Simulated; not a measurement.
**128-atom supercell of zincblende CdTe**

Wanted: energy, pressure and frontier levels of the defect-free cell (PBEsol and r²SCAN).

All numbers are computed with an electronic-structure code (PAW, plane waves).

1 further run of the same task is left out (it didn't finish).

**1. The system as built**

128 atoms (64 Cd, 64 Te); a = 18.354 Å, b = 18.354 Å, c = 18.354 Å, α = 60.00°, β = 60.00°, γ = 60.00°.

Steps to follow: (2) PBEsol cell relaxation at the single k point (½, ½, ½), on 1 × NVIDIA GB300 Max-Q with 8 threads of Arm Neoverse-V2; (3) r²SCAN single point at the Γ point alone, on 1 × NVIDIA GB300 Max-Q with 8 threads of Arm Neoverse-V2.

**2. Relaxing cell and atoms with PBEsol**

in.yaml

```yaml
crystal:
  lattice:
    - [0.000000, 12.978554, 12.978554]
    - [12.978554, 0.000000, 12.978554]
    - [12.978554, 12.978554, 0.000000]
  atoms:
    - { symbol: Cd, position: [0.000000, 0.000000, 0.000000] }
    - { symbol: Cd, position: [0.500000, 0.000000, 0.000000] }
    - { symbol: Cd, position: [0.000000, 0.500000, 0.000000] }
    - { symbol: Cd, position: [0.000000, 0.000000, 0.500000] }
    - { symbol: Cd, position: [0.250000, 0.250000, 0.250000] }
    - { symbol: Cd, position: [0.500000, 0.500000, 0.000000] }
    - { symbol: Cd, position: [0.500000, 0.000000, 0.500000] }
    - { symbol: Cd, position: [0.750000, 0.250000, 0.250000] }
    - { symbol: Cd, position: [0.000000, 0.500000, 0.500000] }
    - { symbol: Cd, position: [0.250000, 0.750000, 0.250000] }
    - { symbol: Cd, position: [0.250000, 0.250000, 0.750000] }
    - { symbol: Cd, position: [0.500000, 0.500000, 0.500000] }
    - { symbol: Cd, position: [0.750000, 0.750000, 0.250000] }
    - { symbol: Cd, position: [0.750000, 0.250000, 0.750000] }
    - { symbol: Cd, position: [0.250000, 0.750000, 0.750000] }
    - { symbol: Cd, position: [0.750000, 0.750000, 0.750000] }
    - { symbol: Cd, position: [0.000000, 0.000000, 0.250000] }
    - { symbol: Cd, position: [0.250000, 0.250000, 0.000000] }
    - { symbol: Cd, position: [0.500000, 0.000000, 0.250000] }
    - { symbol: Cd, position: [0.750000, 0.250000, 0.000000] }
    - { symbol: Cd, position: [0.000000, 0.500000, 0.250000] }
    - { symbol: Cd, position: [0.250000, 0.750000, 0.000000] }
    - { symbol: Cd, position: [0.000000, 0.000000, 0.750000] }
    - { symbol: Cd, position: [0.250000, 0.250000, 0.500000] }
    - { symbol: Cd, position: [0.500000, 0.500000, 0.250000] }
    - { symbol: Cd, position: [0.750000, 0.750000, 0.000000] }
    - { symbol: Cd, position: [0.500000, 0.000000, 0.750000] }
    - { symbol: Cd, position: [0.750000, 0.250000, 0.500000] }
    - { symbol: Cd, position: [0.000000, 0.500000, 0.750000] }
    - { symbol: Cd, position: [0.250000, 0.750000, 0.500000] }
    - { symbol: Cd, position: [0.500000, 0.500000, 0.750000] }
    - { symbol: Cd, position: [0.750000, 0.750000, 0.500000] }
    - { symbol: Cd, position: [0.000000, 0.250000, 0.000000] }
    - { symbol: Cd, position: [0.250000, 0.000000, 0.250000] }
    - { symbol: Cd, position: [0.500000, 0.250000, 0.000000] }
    - { symbol: Cd, position: [0.750000, 0.000000, 0.250000] }
    - { symbol: Cd, position: [0.000000, 0.750000, 0.000000] }
    - { symbol: Cd, position: [0.000000, 0.250000, 0.500000] }
    - { symbol: Cd, position: [0.250000, 0.500000, 0.250000] }
    - { symbol: Cd, position: [0.500000, 0.750000, 0.000000] }
    - { symbol: Cd, position: [0.250000, 0.000000, 0.750000] }
    - { symbol: Cd, position: [0.500000, 0.250000, 0.500000] }
    - { symbol: Cd, position: [0.750000, 0.500000, 0.250000] }
    - { symbol: Cd, position: [0.750000, 0.000000, 0.750000] }
    - { symbol: Cd, position: [0.000000, 0.750000, 0.500000] }
    - { symbol: Cd, position: [0.250000, 0.500000, 0.750000] }
    - { symbol: Cd, position: [0.500000, 0.750000, 0.500000] }
    - { symbol: Cd, position: [0.750000, 0.500000, 0.750000] }
    - { symbol: Cd, position: [0.250000, 0.000000, 0.000000] }
    - { symbol: Cd, position: [0.750000, 0.000000, 0.000000] }
    - { symbol: Cd, position: [0.000000, 0.250000, 0.250000] }
    - { symbol: Cd, position: [0.250000, 0.500000, 0.000000] }
    - { symbol: Cd, position: [0.250000, 0.000000, 0.500000] }
    - { symbol: Cd, position: [0.500000, 0.250000, 0.250000] }
    - { symbol: Cd, position: [0.750000, 0.500000, 0.000000] }
    - { symbol: Cd, position: [0.750000, 0.000000, 0.500000] }
    - { symbol: Cd, position: [0.000000, 0.750000, 0.250000] }
    - { symbol: Cd, position: [0.000000, 0.250000, 0.750000] }
    - { symbol: Cd, position: [0.250000, 0.500000, 0.500000] }
    - { symbol: Cd, position: [0.500000, 0.750000, 0.250000] }
    - { symbol: Cd, position: [0.500000, 0.250000, 0.750000] }
    - { symbol: Cd, position: [0.750000, 0.500000, 0.500000] }
    - { symbol: Cd, position: [0.000000, 0.750000, 0.750000] }
    - { symbol: Cd, position: [0.500000, 0.750000, 0.750000] }
    - { symbol: Te, position: [0.062500, 0.062500, 0.062500] }
    - { symbol: Te, position: [0.562500, 0.062500, 0.062500] }
    - { symbol: Te, position: [0.062500, 0.562500, 0.062500] }
    - { symbol: Te, position: [0.062500, 0.062500, 0.562500] }
    - { symbol: Te, position: [0.312500, 0.312500, 0.312500] }
    - { symbol: Te, position: [0.562500, 0.562500, 0.062500] }
    - { symbol: Te, position: [0.562500, 0.062500, 0.562500] }
    - { symbol: Te, position: [0.812500, 0.312500, 0.312500] }
    - { symbol: Te, position: [0.062500, 0.562500, 0.562500] }
    - { symbol: Te, position: [0.312500, 0.812500, 0.312500] }
    - { symbol: Te, position: [0.312500, 0.312500, 0.812500] }
    - { symbol: Te, position: [0.562500, 0.562500, 0.562500] }
    - { symbol: Te, position: [0.812500, 0.812500, 0.312500] }
    - { symbol: Te, position: [0.812500, 0.312500, 0.812500] }
    - { symbol: Te, position: [0.312500, 0.812500, 0.812500] }
    - { symbol: Te, position: [0.812500, 0.812500, 0.812500] }
    - { symbol: Te, position: [0.062500, 0.062500, 0.312500] }
    - { symbol: Te, position: [0.312500, 0.312500, 0.062500] }
    - { symbol: Te, position: [0.562500, 0.062500, 0.312500] }
    - { symbol: Te, position: [0.812500, 0.312500, 0.062500] }
    - { symbol: Te, position: [0.062500, 0.562500, 0.312500] }
    - { symbol: Te, position: [0.312500, 0.812500, 0.062500] }
    - { symbol: Te, position: [0.062500, 0.062500, 0.812500] }
    - { symbol: Te, position: [0.312500, 0.312500, 0.562500] }
    - { symbol: Te, position: [0.562500, 0.562500, 0.312500] }
    - { symbol: Te, position: [0.812500, 0.812500, 0.062500] }
    - { symbol: Te, position: [0.562500, 0.062500, 0.812500] }
    - { symbol: Te, position: [0.812500, 0.312500, 0.562500] }
    - { symbol: Te, position: [0.062500, 0.562500, 0.812500] }
    - { symbol: Te, position: [0.312500, 0.812500, 0.562500] }
    - { symbol: Te, position: [0.562500, 0.562500, 0.812500] }
    - { symbol: Te, position: [0.812500, 0.812500, 0.562500] }
    - { symbol: Te, position: [0.062500, 0.312500, 0.062500] }
    - { symbol: Te, position: [0.312500, 0.062500, 0.312500] }
    - { symbol: Te, position: [0.562500, 0.312500, 0.062500] }
    - { symbol: Te, position: [0.812500, 0.062500, 0.312500] }
    - { symbol: Te, position: [0.062500, 0.812500, 0.062500] }
    - { symbol: Te, position: [0.062500, 0.312500, 0.562500] }
    - { symbol: Te, position: [0.312500, 0.562500, 0.312500] }
    - { symbol: Te, position: [0.562500, 0.812500, 0.062500] }
    - { symbol: Te, position: [0.312500, 0.062500, 0.812500] }
    - { symbol: Te, position: [0.562500, 0.312500, 0.562500] }
    - { symbol: Te, position: [0.812500, 0.562500, 0.312500] }
    - { symbol: Te, position: [0.812500, 0.062500, 0.812500] }
    - { symbol: Te, position: [0.062500, 0.812500, 0.562500] }
    - { symbol: Te, position: [0.312500, 0.562500, 0.812500] }
    - { symbol: Te, position: [0.562500, 0.812500, 0.562500] }
    - { symbol: Te, position: [0.812500, 0.562500, 0.812500] }
    - { symbol: Te, position: [0.312500, 0.062500, 0.062500] }
    - { symbol: Te, position: [0.812500, 0.062500, 0.062500] }
    - { symbol: Te, position: [0.062500, 0.312500, 0.312500] }
    - { symbol: Te, position: [0.312500, 0.562500, 0.062500] }
    - { symbol: Te, position: [0.312500, 0.062500, 0.562500] }
    - { symbol: Te, position: [0.562500, 0.312500, 0.312500] }
    - { symbol: Te, position: [0.812500, 0.562500, 0.062500] }
    - { symbol: Te, position: [0.812500, 0.062500, 0.562500] }
    - { symbol: Te, position: [0.062500, 0.812500, 0.312500] }
    - { symbol: Te, position: [0.062500, 0.312500, 0.812500] }
    - { symbol: Te, position: [0.312500, 0.562500, 0.562500] }
    - { symbol: Te, position: [0.562500, 0.812500, 0.312500] }
    - { symbol: Te, position: [0.562500, 0.312500, 0.812500] }
    - { symbol: Te, position: [0.812500, 0.562500, 0.562500] }
    - { symbol: Te, position: [0.062500, 0.812500, 0.812500] }
    - { symbol: Te, position: [0.562500, 0.812500, 0.812500] }
kpoints:
  mp_grid: { grid: [1, 1, 1], shift: [0.5, 0.5, 0.5] }
hamiltonian:
  xc: pbesol
scf:
  occupations: { method: fermi_dirac, width: 0.01 }
relax:
  f_tol: 0.03
  max_steps: 80
  escape_saddle: false
  adjacent_minimum: "off"
  cell: { fix: [shape] }
output:
  forces: true
  eigenvalues: true
  populations: true
```

After this run come: Single point with r²SCAN.

**Question.** What will these runs give? Wanted: for each run, top filled to lowest empty; energy; pressure.

The runs gave:

| level | time | k points | top filled to lowest empty (eV) | energy (eV/atom) | pressure (GPa) |
| --- | --- | --- | --- | --- | --- |
| PBEsol, relaxation | 15 s (GPU) | (½, ½, ½) | 1.69 | -7543.1718 | 0.00 |
| r²SCAN | 35 s (GPU) | Γ | 1.26 | -7632.0392 | - |

```
     quantity                                                                         value
   relaxation                                              2 recorded steps, 0.00 eV gained
largest shift                                                                        0.00 Å
 relaxed cell  a = 18.354 Å, b = 18.354 Å, c = 18.354 Å, α = 60.00°, β = 60.00°, γ = 60.00°
```

The atoms kept their fractional positions, and energy and volume hardly changed. Rows on different k points differ by sampling as well as by level. Against the measured gap of Cd64Te64, 1.592 eV (an exciton energy, a little under the gap; 0 K; “Photoluminescence characteristics of Cd1-xMnxTe single crystals grown by the vertical Bridgman method”, 2012, pmc:3275455), the r²SCAN 1.26 eV is off by -21.0 %. The calculated gaps hold no lattice vibrations or excitons. No spin–orbit coupling is included; with elements this heavy it would shift the edges. With one k point the spacing samples only the states that fold onto it, so it can exceed the gap over the zone.

**Sources of the measured values.**

From “Photoluminescence characteristics of Cd1-xMnxTe single crystals grown by the vertical Bridgman method”, 2012, pmc:3275455, for a bulk crystal of Cd64Te64 at 0 K: band gap 1.592 eV (an exciton energy, a little under the gap).
